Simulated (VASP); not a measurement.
LuCuS2 under changes of volume

One of the cells (19.649 Å³/atom); the others are scaled copies at fixed shape and fractional positions:

```
CELL_PARAMETERS angstrom
3.85532 0.00000 0.00000
-1.92766 3.33880 0.00000
0.00000 0.00000 6.10598
ATOMIC_POSITIONS crystal
Lu 0.33333 0.66667 0.00287
Cu 0.66667 0.33333 0.39768
S 0.00000 0.00000 0.26903
S 0.66667 0.33333 0.77343
```

The cell comes from a database or a generator and needn't be the stable form of this composition.

* Program: VASP 6.6.1
* Functional: PBE
* Potentials or basis: VASP PAW PBE potentials, release 64 (Lu, Cu, S)
* Cutoff: 520 eV
* k mesh: 8 × 8 × 5
* Occupations: fermi-dirac, width 0.05 eV
* Spin: no spin polarisation

```tsv
volume (Å³/atom)	energy over the lowest point (meV/atom)	pressure (GPa)	gap on the mesh (eV)	largest force (eV/Å)
18.108	?	?	?	?
18.493	25.33	6.6	1.32	0.366
18.879	12.04	4.4	1.36	0.256
19.649	0.00	0.7	1.42	0.064
20.035	0.30	-0.9	1.44	0.039
20.420	4.27	-2.4	1.47	0.128
```

Task: What does the run at 18.108 Å³/atom give?

Result: Energy over the lowest point 44.17 meV/atom; pressure 9.0 GPa; gap on the mesh 1.28 eV; largest force 0.481 eV/Å.

Worked out: A Birch-Murnaghan fit of order 3 (a polynomial in V^(-2/3)) to the other rows has its minimum at 19.81 Å³/atom with B0 = V·E''(V) = 83 GPa and B' = 4.2 at fixed shape and positions, which overstates the stiffness. It gives 44.12 meV/atom at 18.108 Å³/atom, against the run's 44.17, and -dE/dV = 9.0 GPa, against 9.0. A straight line through the other rows of the gap, of slope 1.48 eV per unit of ln V, extrapolates to 1.29 eV, against the run's 1.28.

Energies are extrapolated to zero smearing.

Caveats: spin-orbit coupling is left out, which moves the levels of the heavy elements; an odd mesh through Γ misses points on the zone boundary, where band edges often lie.

Timing: 6 timed runs behind this (PBE equation of state; inputs of 4 atoms) took 3.6 to 4.4 min of wall time each (median 3.9 min), on one MPI rank of Intel Xeon Platinum 8375C (Ice Lake). Launch command: `mpirun -np 1 vasp_std > vasp.out`. The hosts were shared, so the times are rough.
